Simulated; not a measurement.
# ZrSeS: the effect of functional

Crystal: ZrSeS.

```
Zr Se S
1.0
     3.72486    0.00000    0.00000
    -1.86243    3.22582    0.00000
     0.00000    0.00000    6.19298
Zr Se S
1 1 1
Direct
  0.00000 0.00000 0.01251
  0.66667 0.33333 0.75338
  0.33333 0.66667 0.23411
```

The cell comes from a database or a generator and needn't be the stable form of this composition.

The cell isn't the ideal one: volume scaled by 0.98.

Alike in all runs:

- Program: an electronic-structure code
- Task: single point
- Potentials or basis: built-in PAW
- k mesh: 8 × 8 × 5
- Occupations: fermi-dirac, width 0.05 eV
- Spin: no spin polarisation

| functional | cutoff | gap on the mesh (eV) | pressure (GPa) | largest force (eV/Å) |
| --- | --- | --- | --- | --- |
| LDA | 420 eV (not typed: the program's choice for these potentials) | 0.59 | -2.9 | 0.12 |
| PBEsol | 420 eV (not typed: the program's choice for these potentials) | 0.62 | -0.8 | 0.14 |
| r2SCAN | 500 eV (not typed: the program's choice for these potentials) | ? | ? | ? |

Task: What does the run with functional r2SCAN give?

Result: gap on the mesh 1.00 eV; pressure 1.8 GPa; largest force 0.22 eV/Å.

Caveats: odd divisions of the mesh miss points on the zone boundary, where band edges often lie, so the gap on the mesh can be too wide; the PAW data sets come from PBE, with cores solved anew for the run's functional, which leaves a small shift of forces and pressure; this functional lacks dispersion, which binds the layers, so the pressure and a relaxed spacing across them are unreliable (some runs).

A k mesh can miss the band edges.

Runs at the PBE level aren't shown here.

Wall times with 3 atoms in the input: LDA single point, 3.5 s; PBEsol single point, 5.1 s; r2SCAN single point, 7.4 s. They ran on one thread of Intel Xeon at 2.3 GHz. Launch command: `dft run input.yaml --threads 1 --pin off --max-ram 3584MiB --backend cpu --events-out ev --progress --plain --runs-dir out`. The times give a sense of scale, and aren't a controlled comparison. The hosts were shared, and the program was a development build.
